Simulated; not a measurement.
# Energy ranking of Os structures

Method: DFT r2SCAN, scalar-relativistic, plane waves, PAW. All cells share a 500 eV cutoff and Γ-centred k meshes spaced at most 0.3 Å⁻¹ (0.19 for metals, 2π included).

Temperature and zero-point effects are left out. The comparison covers the computed candidates alone. The k mesh leaves about 4 meV/atom of noise in metals. Spin–orbit coupling is left out. No run is spin-polarised.

| # | started from | space group | atoms | V (Å³/atom) | ΔE (meV/atom) | gap on mesh (eV) |
| --- | --- | --- | --- | --- | --- | --- |
| 1 | database cell | P6_3/mmc (No. 194) | 2 | 14.0 | 0 | 0.00 |
| 2 | samarium (9R) type | R-3m (No. 166) | 3 | 14.0 | 48 | 0.00 |
| 3 | dhcp type | P6_3/mmc (No. 194) | 4 | 14.1 | 109 | 0.00 |
| 4 | database cell | Fm-3m (No. 225) | 1 | 14.1 | 149 | 0.00 |
| 5 | database cell | P2_1/c (No. 14) | 8 | 14.5 | 234 | 0.00 |
| 6 | omega type | P6/mmm (No. 191) | 3 | 14.4 | 366 | 0.00 |
| 7 | black phosphorus type, changed | I4/mmm (No. 139) | 2 | 15.9 | 513 | 0.00 |
| 8 | beta-tungsten (A15) type | Pm-3n (No. 223) | 8 | 14.5 | 654 | 0.00 |
| 9 | bcc type | Im-3m (No. 229) | 1 | 14.5 | 930 | 0.00 |
| 10 | simple hexagonal type | P6/mmm (No. 191) | 1 | 15.5 | 1220 | 0.00 |
| 11 | beta-tin type | I4_1/amd (No. 141) | 2 | 16.0 | 1247 | 0.00 |
| 12 | diamond type | Fd-3m (No. 227) | 2 | 21.0 | 1281 | 0.00 |
| 13 | lonsdaleite type | P6_3/mmc (No. 194) | 4 | 21.0 | 1301 | 0.00 |
| 14 | simple cubic type | Pm-3m (No. 221) | 1 | 16.4 | 1606 | 0.00 |
| 15 | graphite type, changed | P6_3/mmc (No. 194) | 4 | 18.4 | 1837 | 0.00 |

The lowest structure: Space group P6_3/mmc (No. 194), hexagonal, a = 2.736 Å, c = 4.322 Å. Os has 12 Os at 2.68–2.74 Å.

Space group P6_3/mmc (No. 194). a = 2.736 Å, b = 2.736 Å, c = 4.322 Å, α = 90.00°, β = 90.00°, γ = 120.00°
```json
{"atom": "Os", "site": "2c", "symmetry": "-6m2", "x": "0.3333", "y": "0.6667", "z": "0.2500"}
```

The second: Space group R-3m (No. 166), trigonal, a = 2.732 Å, c = 19.562 Å. Os on Wyckoff site a (1 atom of the primitive cell) is coordinated by 12 Os at 2.71–2.73 Å; Os on Wyckoff site c (2 atoms of the primitive cell) has 12 Os at 2.64–2.73 Å.

Cost: 23 of the runs behind this (r2SCAN cell relaxation) took 8.6 s to 9.4 min of wall time each (median 58 s), on 1 to 4 threads (processor not recorded). The program was a development build.
